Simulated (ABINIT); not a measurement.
A run of ABINIT 10.8.3 (patched build) is set up as follows.

Contents of run.abi:

```
# Pseudopotentials
pp_dirpath "./"
pseudos "Pt.GGA_PBE-JTH.xml, Al.GGA_PBE-JTH.xml"

# Structure
acell 7.3509056321 7.3509056321 7.3509056321
rprim
     1.0000000000     0.0000000000     0.0000000000
     0.0000000000     1.0000000000     0.0000000000
     0.0000000000     0.0000000000     1.0000000000
ntypat 2
znucl 78 13
natom 4
typat 1 1 1 2
xred
     0.5000000000     0.0000000000     0.5000000000
     0.5000000000     0.5000000000     0.0000000000
     0.0000000000     0.5000000000     0.5000000000
     0.0000000000     0.0000000000     0.0000000000

# Plane-wave basis
ecut 517.016339 eV
pawecutdg 38.0
pawxcdev 0

# k points
kptopt 1
ngkpt 7 7 7
nshiftk 1
shiftk 0.0 0.0 0.0

# Exchange and correlation
ixc 11

# Bands and occupations
nband 21
occopt 3
tsmear 0.05 eV

# SCF cycle
nstep 100
tolvrs 1.0e-9

# Output
iomode 3
prtwf 0
prtden 0
prteig 0
prtebands 0
```

Potentials or basis: JTH PAW PBE v2.0.

Run with:

```bash
$ abinit run.abi > log 2>&1
```

(1) What does it give for the pressure?

(2) What does it give for the band gap on the k mesh?

Answers

(1) 5.5 GPa.

(2) none (metal or under the smearing width).

Time and hardware: the PBE single point behind this (4 atoms in its input) took 39 s on one thread of Arm Neoverse V1. The host was shared with other jobs.
